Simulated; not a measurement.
**LaCuSb2 (P4/nmm): cell relaxations under several functionals**

Aim: cell relaxations under several functionals, for LaCuSb2 (P4/nmm), run from a script.

Program: an electronic-structure code through its Python package. The levels of theory stand in the script. These are calculated values, not measurements.

## (1) The structure

The structure is tetragonal, space group P4/nmm (No. 129). The conventional cell has a = 4.397 Å, b = 4.397 Å, c = 10.379 Å, α = 90.00°, β = 90.00°, γ = 90.00°. La (site symmetry 4mm) is surrounded by 8 Sb at 3.30 to 3.40 Å and 4 Cu at 3.41 Å. Cu (site symmetry -4m2) is surrounded by 4 Sb at 2.65 Å. Around Sb (site symmetry -4m2) lie 4 Sb at 3.11 Å and 4 La at 3.40 Å. Around Sb (site symmetry 4mm) lie 4 Cu at 2.65 Å.

No structure file is read: the coordinates are typed or built in the script.

## (2) Script

Contents of lacusb2_lattice.py:

```python
"""Relaxed cell of LaCuSb2 under several functionals."""

import dft as az
import numpy as np

def edges_and_angles(cell):
    cell = np.asarray(cell)
    a, b, c = np.linalg.norm(cell, axis=1)
    cosines = cell[1] @ cell[2] / (b * c), cell[0] @ cell[2] / (a * c), cell[0] @ cell[1] / (a * b)
    return (a, b, c, *np.degrees(np.arccos(cosines)))

crystal = (
    az.Lattice.of((4.39655, 0.0, 0.0), (0.0, 4.39655, 0.0), (0.0, 0.0, 10.37949))
    .atom("La", (0.0, 0.5, 0.75071))
    .atom("La", (0.5, 0.0, 0.24929))
    .atom("Cu", (0.5, 0.5, 0.5))
    .atom("Cu", (0.0, 0.0, 0.5))
    .atom("Sb", (0.5, 0.5, 0.0))
    .atom("Sb", (0.0, 0.0, 0.0))
    .atom("Sb", (0.0, 0.5, 0.35664))
    .atom("Sb", (0.5, 0.0, 0.64336))
)

calc = (
    crystal.calculation()
    .kpoints(6, 6, 3)
    .occupations(az.OccupationsMethod.COLD, width=0.1)
    .relax(cell=True, max_steps=60)
)

levels = [("blyp", "d3bj"), ("lda", "none"), ("pbesol", "none")]
print("level            a       b       c    alpha   beta  gamma  V/atom  steps")
for name, dispersion in levels:
    seen = []
    run = calc.functional(name, dispersion=dispersion).session().plan()
    outcome = run.execute(on_event=lambda e: seen.append(e) if e["event"] == "relax_step" else None)
    cell = outcome.lattice.cell_ang
    label = name if dispersion == "none" else f"{name}+{dispersion}"
    print("{:13s} {:7.4f} {:7.4f} {:7.4f} {:6.2f} {:6.2f} {:6.2f}".format(label, *edges_and_angles(cell)), f"{abs(np.linalg.det(cell)) / len(outcome.lattice.sites):7.3f} {len(seen):5d}")
```

## (3) The input behind the calls

The package turns the script's settings into the engine's input (first run):

```yaml
crystal:
  lattice:
    - [4.39655, 0.0, 0.0]
    - [0.0, 4.39655, 0.0]
    - [0.0, 0.0, 10.37949]
  atoms:
    - { symbol: La, position: [0.0, 0.5, 0.75071] }
    - { symbol: La, position: [0.5, 0.0, 0.24929] }
    - { symbol: Cu, position: [0.5, 0.5, 0.5] }
    - { symbol: Cu, position: [0.0, 0.0, 0.5] }
    - { symbol: Sb, position: [0.5, 0.5, 0.0] }
    - { symbol: Sb, position: [0.0, 0.0, 0.0] }
    - { symbol: Sb, position: [0.0, 0.5, 0.35664] }
    - { symbol: Sb, position: [0.5, 0.0, 0.64336] }
kpoints:
  mp_grid:
    grid: [6, 6, 3]
hamiltonian:
  xc: blyp
  dispersion: d3bj
scf:
  occupations:
    method: cold
    width: 0.1
relax:
  max_steps: 60
  cell: {}
```

## (4) Running it

Started as:

```sh
> python lacusb2_lattice.py
```

Output:

```text
level            a       b       c    alpha   beta  gamma  V/atom  steps
DeckWarning: basis.ecutwfc = 420 eV, auto-derived from the records' recommended cutoffs: set by La (normal level)
blyp+d3bj      4.3350  4.3350 10.2538  90.00  90.00  90.00  24.086     5
lda            4.2945  4.2945 10.1645  90.00  90.00  90.00  23.432     6
pbesol         4.3293  4.3293 10.2603  90.00  90.00  90.00  24.038     5
```

(Warnings from the package without file and line.)

Wall time 11 min (1 thread of Arm Neoverse N1, shared host); peak memory 0.74 GiB.

## (5) What changed from run to run

The engine's inputs for the other runs:

Run 2, against run 1:

```diff
@@ -19,2 +19,2 @@
-  xc: blyp
-  dispersion: d3bj
+  xc: lda
+  dispersion: none
```

Run 3, against run 1:

```diff
@@ -19,2 +19,2 @@
-  xc: blyp
-  dispersion: d3bj
+  xc: pbesol
+  dispersion: none
```

## (6) Run by run

The 3 runs, in the order started:

```csv
run,functional,dispersion,energy (eV/atom),final volume (Å³/atom),pressure (GPa),SCF cycles in all,CPU time (s)
1,blyp,d3bj,-6478.2566,24.09,0.02,48,210
2,lda,none,-6326.6346,23.43,0.01,53,240
3,pbesol,none,-6392.3110,24.04,-0.03,44,190
```

Energies are free energies F = E - TS of the smeared occupations. Totals hang on method, basis and potentials, so only like runs compare.

## (7) The relaxation of run 1, step by step

Relaxation path:

```csv
step,E - E(step 1) (eV/cell),largest force component (eV/Å),pressure (GPa),volume (Å³)
1,0.0000,0.4581,-2.38,200.63
2,0.0086,0.4884,3.18,184.83
3,-0.1085,0.0296,-0.27,193.42
4,-0.1094,0.0011,0.01,192.69
5,-0.1077,0.0010,0.02,192.69
```

Step 1 is the start. Step 5 repeats the geometry before it on a plane-wave basis chosen anew for that cell, so its energy need not be comparable with the rows above. Step 2 was tried and not accepted.

|  | before | after | change |
| --- | --- | --- | --- |
| a (Å) | 4.397 | 4.335 | -1.4 % |
| b (Å) | 4.397 | 4.335 | -1.4 % |
| c (Å) | 10.379 | 10.254 | -1.2 % |
| volume (Å³/atom) | 25.08 | 24.09 | -4.0 % |
| shortest distance (Å) | 2.655 | 2.665 | +0.4 % |
| space group (0.01 Å) | P4/nmm | P4/nmm | same |

The run keeps the 16 symmetry operations of the start, so it could not have lowered the symmetry.

## (8) How the relaxation of run 3 went

Relaxation path:

| step | E - E(step 1) (eV/cell) | largest force component (eV/Å) | pressure (GPa) | volume (Å³) |
| --- | --- | --- | --- | --- |
| 1 | 0.0000 | 0.3648 | -2.85 | 200.63 |
| 2 | -0.0045 | 0.3091 | 3.22 | 184.88 |
| 3 | -0.1056 | 0.0314 | -0.29 | 192.97 |
| 4 | -0.1065 | 0.0048 | -0.03 | 192.31 |
| 5 | -0.1045 | 0.0045 | -0.03 | 192.31 |

Step 1 is the start. Step 5 repeats the geometry before it on a plane-wave basis chosen anew for that cell, so its energy need not be comparable with the rows above.

|  | before | after | change |
| --- | --- | --- | --- |
| a (Å) | 4.397 | 4.329 | -1.5 % |
| b (Å) | 4.397 | 4.329 | -1.5 % |
| c (Å) | 10.379 | 10.260 | -1.1 % |
| volume (Å³/atom) | 25.08 | 24.04 | -4.2 % |
| shortest distance (Å) | 2.655 | 2.643 | -0.4 % |
| space group (0.01 Å) | P4/nmm | P4/nmm | same |

The run keeps the 16 symmetry operations of the start, so it could not have lowered the symmetry.

## (9) What came out

```
      quantity                                     value
 runs compared                                         3
relaxed volume  23.43 (lda) to 24.09 Å³/atom (blyp d3bj)
```

In words: From smallest to largest: LDA (23.43 Å³ an atom, -6.6 % against the start), PBEsol (24.04 Å³ an atom, -4.2 % against the start) and BLYP+D3BJ (24.09 Å³ an atom, -4.0 % against the start). The spread is 2.8 % in volume. In run 1, the volume shrank by 4.0 % over 2 moves, and the space group stayed P4/nmm. In run 3, the volume shrank by 4.2 % over 3 moves, and the space group stayed P4/nmm. What to keep in mind:
- Spin is left out of this run.
- BLYP and dispersion corrections can be off by several per cent in the lattices of metals, and by several GPa in the pressure at a fixed cell.
- The mesh is modest for a metal, so energies can be off by several to tens of meV an atom and pressures by half a GPa or more; differences at equal mesh fare better.
- The structure comes from a database of computed cells and needn't be a stable or known phase.
